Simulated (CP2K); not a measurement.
# RbCl in CP2K: convergence with smearing width

RbCl:

```
Rb Cl
1.0
     3.93597    0.00000    0.00000
     0.00000    3.93597    0.00000
     0.00000    0.00000    3.93597
Rb Cl
1 1
Direct
  0.01499 0.99329 0.00384
  0.51271 0.48101 0.51965
```

The cell comes from a database or a generator and needn't be the stable form of this composition.

The cell isn't the ideal one: atoms moved at random, drawn with an rms of 0.1 Å.

* Program: CP2K 2026.2
* Task: single point
* Functional: RPBE
* Potentials or basis: POTENTIAL_UZH Rb GTH-PBE-q9, Cl GTH-PBE-q7; TZVP-MOLOPT-PBE-GTH basis
* Density cutoff: 6123 eV
* k mesh: 5 × 5 × 5
* Occupations: fermi-dirac, width 0.5 eV
* Spin: no spin polarisation

These are the settings of the first run; the series varies smearing width, with any setting tied to it.

Hardware: 1 thread of Arm Neoverse V1, with other jobs on the host.

The values tried are 0.5 eV, 0.3 eV, 0.2 eV, 0.1 eV, 0.05 eV, 0.025 eV, 0.01 eV, loosest first. From which on does the energy stay within 1 meV/atom of the tightest run that finished?

From 0.3 eV on.

```tsv
smearing width	energy less the tightest run, at zero smearing (meV/atom)	SCF cycles	CPU time (s)	peak memory (GiB)
0.5 eV	3.31	14	14	0.27
0.3 eV	0.04	14	14	0.27
0.2 eV	0.00	14	14	0.27
0.1 eV	0.00	14	14	0.27
0.05 eV	0.00	14	14	0.27
0.025 eV	0.00	14	14	0.27
0.01 eV	0.00	14	14	0.27
```

The tightest run that finished is the yardstick and may itself not be fully converged.
